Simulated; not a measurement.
## Li3AlH6: gradients before and after relaxing the atoms

Start: a COD entry (perhaps calculated rather than measured), atoms as given.

Space group R-3:H (No. 148); a = 8.0170, c = 9.4550 Å, γ = 120.00°.

| site | Wyckoff | site symmetry | x | y | z |
| --- | --- | --- | --- | --- | --- |
| Li | 18f | 1 | 0.7103 | 0.6027 | 0.5417 |
| Al7 | 3b | -3. | 0.0000 | 0.0000 | 0.5000 |
| Al8 | 3a | -3. | 0.0000 | 0.0000 | 0.0000 |
| H9 | 18f | 1 | 0.8503 | 0.4937 | 0.4457 |
| H15 | 18f | 1 | 0.8057 | 0.8313 | 0.4013 |

One atom of each set is listed; the run and its k-mesh use a cell of 20 atoms with edges of 5.60, 5.60, 5.60 Å.

The numbers come from a DFT calculation (PBE, plane waves and PAW, scalar-relativistic, 420 eV cutoff, Γ-centred 5×5×5 k-points, Fermi–Dirac smearing 0.02 eV).

The largest force at the start is 0.12 eV/Å. Relaxing the ions at fixed cell moves them by 0.016 Å at most (atom 20, H) and 0.011 Å rms.

| site | moved (Å) | first shell before | first shell after | V_zz before (10²¹ V/m²) | η before |
| --- | --- | --- | --- | --- | --- |
| Li | 0.010 | 6 H at 1.90–2.07 Å | 6 H at 1.90–2.08 Å | -0.053 | 0.55 |
| Al7 | 0.000 | 6 H at 1.74 Å | 6 H at 1.75 Å | 0.70 | 0.00 |
| Al8 | 0.000 | 6 H at 1.75 Å | 6 H at 1.75 Å | -0.43 | 0.00 |
| H9 | 0.006 | 1 Al at 1.75 Å, 3 Li at 1.92–2.04 Å | 1 Al at 1.75 Å, 3 Li at 1.93–2.04 Å | 0.60 | 0.23 |
| H15 | 0.016 | 1 Al at 1.74 Å, 3 Li at 1.90–2.07 Å | 1 Al at 1.75 Å, 3 Li at 1.90–2.08 Å | 0.63 | 0.10 |

(1) What are V_zz and η after the relaxation?

Answers

(1) 

| site | V_zz after | η after | change of V_zz |
| --- | --- | --- | --- |
| Li | -0.051 | 0.56 | 0.00 |
| Al7 | 0.67 | 0.00 | -0.03 |
| Al8 | -0.43 | 0.00 | 0.00 |
| H9 | 0.60 | 0.24 | 0.00 |
| H15 | 0.60 | 0.11 | -0.03 |

No V_zz moves by more than 0.03. In per cent, |V_zz| changes by -3 on Al, -4 to 0 on H (all sites that start above 0.5).

With these PAW files V_zz is typically within 2 to 3 % of all-electron values, but misses above 10 % occur on Li.

Timing: of two timed runs behind this (inputs of 20 atoms), the shorter took 13 s of wall time and the longer 26 s, on one thread of Arm Neoverse V1. Launch command: `dft run input.yaml --threads 1 --pin off --max-ram 2560MiB --backend cpu --events-out ev --progress --plain --runs-dir out`. The hosts were shared with other jobs. The program was a development build.
